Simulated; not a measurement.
Crystal: In.

```xyz
2
Lattice="3.3355 0.0000 0.0000 -1.6677 2.8886 0.0000 0.0000 0.0000 5.5091" Properties=species:S:1:pos:R:3 pbc="T T T"
In    1.6677    0.9629    4.1319
In    0.0000    1.9257    1.3773
```

This isn't the form of In at room conditions, which is tetragonal.

A run of the program on this cell left the log below. Logs are shortened: lines on timing, memory, paths and dates and some standing lists are left out, and cuts for length are marked.

```text
Warning: RAYON_NUM_THREADS=1 ignored (pool sized by the plan → 1); use --threads N
The last accepted step is kept in <dir> (removed where the run ends without a failure and the disk answers)
LAPW: plane waves up to 6.897 Å⁻¹, error target 1.0e-3 eV per atom; small_component_spin mean_spin; In in spheres of 1.618 Å, 21 of its electrons in bands, Dirac shells [] (how accurate: hamiltonian.pseudopotentials.lapw.basis_error, Limitations)
Engine: dft, x86_64-unknown-linux-gnu
Pseudopotentials: kind: all_electron
Pseudopotential: In, LAPW, valence charge 21, lapw/all_electron/scalar/gaussian/In, Koelling and Harmon's equation, gaussian nucleus
Functional definition: PBEsol
  exchange = pbesol_x
  correlation = pbesol_c
Crystal: 2 atoms, lattice volume = 53.080 Å³
Basis set: ecut = 181.21566691083547 eV, 301 PW (Γ), exchange–correlation at level 2
Bands: 26, of which v1, the nominal top of the filled ones, is band 21 counted from 1 (20 counted from 0)
Symmetry: 24 space group operations
Space group: P63/mmc (ITA 194), of the structure as read, at distance tolerance 3.8e-5 Å
k-points: 36 of 405
Non-local potential: In, projectors of the file, none
Initial density: superposition of atomic densities (chi_scale 0.1, normalization cell)
Initial wavefunctions: plane waves of lowest kinetic energy (no species holds an atomic orbital)
Functional: x = pbesol(κ = 0.804, μ = 0.12345679012345678), c = pbesol(β = 0.046)
iter 1 solved again at ethr=4.05e-5 eV; its pass at ethr=1.00e-1 eV (dr2=1.70e-2 eV) is discarded
SCF iter   1: F=—  HF=-319947.144947 eV  |F-HF|=—  |Δ(HF+E_count)|=         —  Δρ=6.42e-3  dr2=1.71e-2  ethr=4.05e-5  ⟨swp⟩=3.1  Hψ=6564  notcnv=0
preconditioner: auto → Kerker (q_TF=auto, 2.624 Å⁻¹)  [metal: Δε(μ)=0.104 eV  Ē_g=16.132 eV  σ=0.050 eV  W_gap=0.45  n_scr=22 (ndim 8)  ℏωp=26.0 eV  f_vac=0.000  D(μ)=1.61/eV (n_scr^D=10)]
SCF iter   2: F=—  HF=-319947.084848 eV  |F-HF|=—  |Δ(HF+E_count)|=   6.01e-2  Δρ=3.49e-3  dr2=6.24e-3  ethr=4.05e-5  ⟨swp⟩=2.0  Hψ=2864  notcnv=0
SCF iter   3: F=—  HF=-319947.079892 eV  |F-HF|=—  |Δ(HF+E_count)|=   4.96e-3  Δρ=2.32e-3  dr2=3.21e-3  ethr=1.49e-5  ⟨swp⟩=2.0  Hψ=2821  notcnv=0
SCF iter   4: F=—  HF=-319947.078946 eV  |F-HF|=—  |Δ(HF+E_count)|=   9.46e-4  Δρ=1.01e-3  dr2=7.75e-4  ethr=7.64e-6  ⟨swp⟩=2.0  Hψ=2821  notcnv=0
[... 70 lines left out ...]
SCF 7 converged in 2 iterations: F = -319946.895748 eV  dr2 = 3.42e-9
relax step   7: F+E_penalty+E_count = -319946.89574778 eV  Δ(F+E_penalty+E_count) = -9.649e-6 eV  max|allowed force component| = 6.939e-18 eV/Å  Δτ_max = 0.0000 Å  P = +10.000 GPa  Ω = 43.989 Å³  stress off target by 2.77e-3 GPa  SCF on the basis re-selected at this cell (its energy is not comparable with the rows above)  (2 SCF iters)
basis re-selected at this cell: Δ(F+E_penalty+E_count) = -9.649e-6 eV, ΔP = -0.000 GPa vs the last step (what re-selecting the basis moved, after the strain that the cell walked since its last selection, with what the two solves' SCF thresholds leave and, on support functions, any second-order correction that the steps lacked; it is no measure of the basis error at this ecutwfc). The dense FFT grid was sized anew with the basis: this SCF ran on 16×16×24 points, the steps before it on 16×16×30, so part of this shift can come from that change (see relax.cell in the input reference). This SCF's stress stands 2.77e-3 GPa from its target on what of the cell is left free (relax.cell.stress_tol is 5.00e-2 GPa) and its largest allowed force component is 6.94e-18 eV/Å (relax.f_tol is 1.00e-2 eV/Å): within both
SCF converged after 2 iterations
Free energy (F): -319946.895748 eV
Harris-Foulkes:  -319946.895748 eV  (|F-HF|=2.62e-9)
Internal energy: -319946.891159 eV  (E = F + TS)
E sigma→0 (E₀):  -319946.893453 eV
Entropy (-TS):   -0.004589 eV (-2.295 meV/atom)
Fermi energy:    16.682702 eV
--- Per-component energies (eV) ---
  E_band       = -967.278007
  E_kinetic    = 335803.705062
  E_xc         = -8561.391707
  E_electrostatic = -647189.204513  (all electrons and nuclei)
  E_smearing   = -0.004589  (= −TS)
  E_closure    = 0.000000  (closes the sum)
  E_atoms      = -319941.190978  (free atoms, spherical and without spin; not in F)
  Σ components = -319946.895748   (vs F -319946.895748, Δ=0.00e0)
  Basis errors (estimates in eV, not in F): energy 2.9e-4 per atom: plane waves 2.9e-4 (1.5e-4 summed), levels above the bands 1.6e-27, relativity 9.0e-9, radial functions 1.9e-6, core shells 1.1e-8; eigenvalues (radial functions only) 1.1e-6; not estimated: angular momenta, meshes, grids; target (lapw.basis_error) 1.0e-3; muffin-tin radii In 1.520 Å
--- Forces (eV/Å), atoms counted from 1 ---
  atom   1  In     0.00000000     0.00000000    -0.00000000
  atom   2  In    -0.00000000    -0.00000000     0.00000000
  max |Σ_I F_I| component: 2.31e-18 eV/Å
--- Stress (GPa, compression-positive) ---
       10.001393       0.000000       0.000000
        0.000000      10.001393      -0.000000
        0.000000      -0.000000       9.997235
  P = ⅓ Tr σ = 10.0000 GPa (100.000 kbar)
--- Relaxed structure (6 steps of the walk, 6 accepted, 1 SCFs on fresh bases) ---
  F+E_penalty+E_count = -319946.89574778 eV   max|allowed force component| = 6.939e-18 eV/Å   (the final SCF, on the basis selected at the relaxed cell)
  cell:  # Å, volume = 43.9889 Å³
    - [3.1498439441008896, -1.8694734484725196e-32, 7.799281447320148e-18]
    - [-1.5749219720504448, 2.7278448735479417, -3.899640723660077e-18]
    - [1.2881892430773919e-17, -5.270038214464725e-33, 5.119582958667525]
  atoms:
    - { symbol: In, position: [0.6666666666666666, 0.3333333333333333, 0.7499999999999999] }
    - { symbol: In, position: [0.3333333333333333, 0.6666666666666666, 0.25] }
```

Problem. What input gives this log?

Solution. Relaxation of cell and atoms with PBEsol, no spin polarisation. The files as run (others can give the same):

input.yaml
```yaml
crystal:
  lattice:
    - [3.335484782, 0.0, 0.0]
    - [-1.667742391, 2.8886145552, 0.0]
    - [0.0, 0.0, 5.50914292]
  atoms:
    - { symbol: In, position: [0.6666666667, 0.3333333333, 0.75] }
    - { symbol: In, position: [0.3333333333, 0.6666666667, 0.25] }
kpoints:
  mp_grid: { grid: [9, 9, 5] }
scf:
  occupations: { method: fermi_dirac, width: 0.05 }
hamiltonian:
  xc: pbesol
  pseudopotentials: { kind: all_electron, lapw: { basis_error: 0.001 } }
output:
  forces: true
  stress: true
relax:
  f_tol: 0.01
  max_steps: 60
  cell: { p_target: 10 }
```

Potentials or basis: all-electron LAPW, scalar-relativistic.
The run is started by
```bash
$ dft run input.yaml --threads 1 --pin off --max-ram 3072MiB --backend cpu --events-out ev --progress --plain --runs-dir out
```

Caveat: the volume moved by over 15 %.

Run time: the PBEsol cell relaxation behind this (2 atoms in its input) took 76 s (wall time) on one thread of Intel Xeon at 2.5 GHz (Skylake/Cascade Lake), with a peak memory of 0.33 GiB. The host was shared, so the time is rough. The program was a development build.
